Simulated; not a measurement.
An input (plane waves, PAW) for BP that has something wrong with it:

```yaml
crystal:
  lattice:
    - [0.0, 2.2742113017, 2.2742113017]
    - [2.2742113017, 0.0, 2.2742113017]
    - [2.2742113017, 2.2742113017, 0.0]
  atoms:
    - { symbol: B, position: [0.0, 0.0, 0.0] }
    - { symbol: P, position: [0.75, 0.75, 0.75] }
basis:
  ecutwfc: "520 ev"
  ecutrho_ratio: 4
kpoints:
  mp_grid: { grid: [12, 12, 12] }
hamiltonian:
  xc: pbe
scf:
  occupations: { method: gaussian, width: 0.05 }
  max_iter: 60
output:
  forces: true
  stress: true
```

Launched as:
```sh
dft run input.yaml --threads 2 --pin off --max-ram 2662MiB --backend cpu --events-out ev --progress --plain --runs-dir out
```

Q: What is wrong with it?

A: A cutoff in the wrong unit. Against the sound input: basis.ecutwfc: 420 → "520 ev" (the cap on iterations is only a precaution).

What the program printed:

```
Error: YAML parse error: error: line 10 column 12: unknown unit factor `ev` — a unit is read by its exact case: `eV` is a unit here, `ev` is not
  --> <input>:10:12
   |
```

The input was refused before any iteration. Cost: 0.02 s on 2 threads of Arm Neoverse V1, on a shared host, peak memory 0.021 GiB. The run before the change (PBE, 420 eV, 12×12×12 mesh) gave:

```tsv
run	P (GPa)	gap on the mesh (eV)	cell moment (μB)	largest force component (eV/Å)
sound	0.0	1.25	–	0.000
```

The chain of runs began from a cell as deposited in COD, expanded in volume.

Of that run: Semilocal functionals underestimate band gaps, commonly by a third or more.
